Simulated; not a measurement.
NbIr:

```
Ir Nb
1.0
     2.85035    0.00000    0.00000
     0.00000    2.85035    0.00000
     0.00000    0.00000    3.86100
Ir Nb
1 1
Direct
  0.00000 0.00000 0.00000
  0.50000 0.50000 0.50000
```

| Quantity | Value |
| --- | --- |
| Program | unnamed code |
| Task | relaxation of cell and atoms |
| Functional | BLYP |
| Potentials or basis | built-in PAW |
| Cutoff | 420 eV (not typed: the program's choice for these potentials) |
| k mesh | 9 × 9 × 7 |
| Occupations | fermi-dirac, width 0.05 eV |
| Spin | no spin polarisation |

At the start: volume 15.68 Å³/atom.

Problem. How do energy, volume and symmetry change on relaxing?

Solution. It ends after 6 steps and the volume is 16.75 Å³/atom (+6.8 %); space group P4/mmm (No. 123, to 0.05 Å).

Step by step:
```csv
step,energy change (eV),largest force (eV/Å),volume (Å³)
1,0.0000,0.0000,31.37
2,-0.0192,0.0000,35.65
3,-0.1078,0.0000,33.73
4,-0.1092,0.0000,33.47
5,-0.1092,0.0000,33.49
6,-0.1098,0.0000,33.49
```

Final structure:
```xyz
2
Lattice="2.9087 0.0000 0.0000 0.0000 2.9087 0.0000 0.0000 0.0000 3.9588" Properties=species:S:1:pos:R:3 pbc="T T T"
Ir    0.0000    0.0000    0.0000
Nb    1.4543    1.4543    1.9794
```

Caveat: the plane-wave basis is chosen anew once the cell has moved, so the energies of steps on either side of that aren't comparable; the PAW data sets come from PBE, with cores solved anew for the run's functional, which leaves a small shift of forces and pressure.

Cost: the BLYP cell relaxation behind this (2 atoms in its input) took 6.7 s of wall time on 2 threads of Arm Neoverse V1, with a peak memory of 0.34 GiB. Launch command: `dft run input.yaml --threads 2 --pin off --max-ram 5632MiB --backend cpu --events-out ev --progress --plain --runs-dir out`. The host was shared, so the time is rough. The program was a development build.
